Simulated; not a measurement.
PaAs2:

```
Pa As
1.0
     3.96800    0.00000    0.00000
     0.00000    3.96800    0.00000
     0.00000    0.00000    8.12700
Pa As
2 4
Cartesian
  1.9840 0.0000 2.1537
  0.0000 1.9840 5.9733
  1.9840 1.9840 0.0000
  0.0000 0.0000 0.0000
  1.9840 0.0000 5.4451
  0.0000 1.9840 2.6819
```

| Item | Value |
| --- | --- |
| Program | unnamed code |
| Task | single point |
| Functional | PBE |
| Potentials or basis | built-in PAW |
| Cutoff | 420 eV (not typed: the program's choice for these potentials) |
| k mesh | 7 × 7 × 4 |
| Occupations | fermi-dirac, width 0.05 eV |
| Spin | no spin polarisation |

On this cell: pressure 5.9 GPa; largest force 1.257 eV/Å; band gap on the k mesh none (metal or under the smearing width).

The same run follows on a disturbed copy (atoms moved at random, drawn with an rms of 0.05 Å):

```xyz
6
Lattice="3.9680 0.0000 0.0000 0.0000 3.9680 0.0000 0.0000 0.0000 8.1270" Properties=species:S:1:pos:R:3 pbc="T T T"
Pa    1.9766    0.0003    2.1206
Pa   -0.0174    2.0058    5.9811
As    1.9612    1.9480   -0.0293
As    0.0355    0.0360   -0.0138
As    1.9822    0.0277    5.4391
As    0.0057    1.9769    2.6798
```

**Question.** What changes?

**Answer.** The energy (extrapolated to zero smearing) moves by +12.6 meV/atom; pressure 6.4 GPa; largest force 1.551 eV/Å; band gap on the k mesh none (metal or under the smearing width).

Forces in eV/Å, atoms in the order of the input:
```
Pa   0.235 -0.162  1.444
Pa   0.083  0.105 -1.545
As   0.203  0.339  0.202
As  -0.298 -0.274  0.001
As  -0.086 -0.127 -1.268
As  -0.136  0.118  1.165
```

Stress tensor (GPa, compression positive):
```
 6.64  0.00  0.34
 0.00  6.42 -0.22
 0.34 -0.22  6.10
```

Caveats: spin-orbit coupling is left out, which moves the levels of the heavy elements; forces of over 1 eV/Å show positions far from the minimum, so gaps and moduli don't describe the material at rest (some runs).

Cost: of two timed runs behind this (PBE single point; inputs of 6 atoms), the shorter took 9.7 s of wall time and the longer 51 s, on 2 threads of Arm Neoverse V1. Launch command: `dft run input.yaml --threads 2 --pin off --max-ram 5120MiB --backend cpu --events-out ev --progress --plain --runs-dir out`. The hosts were shared, so the times are rough. The program was a development build.
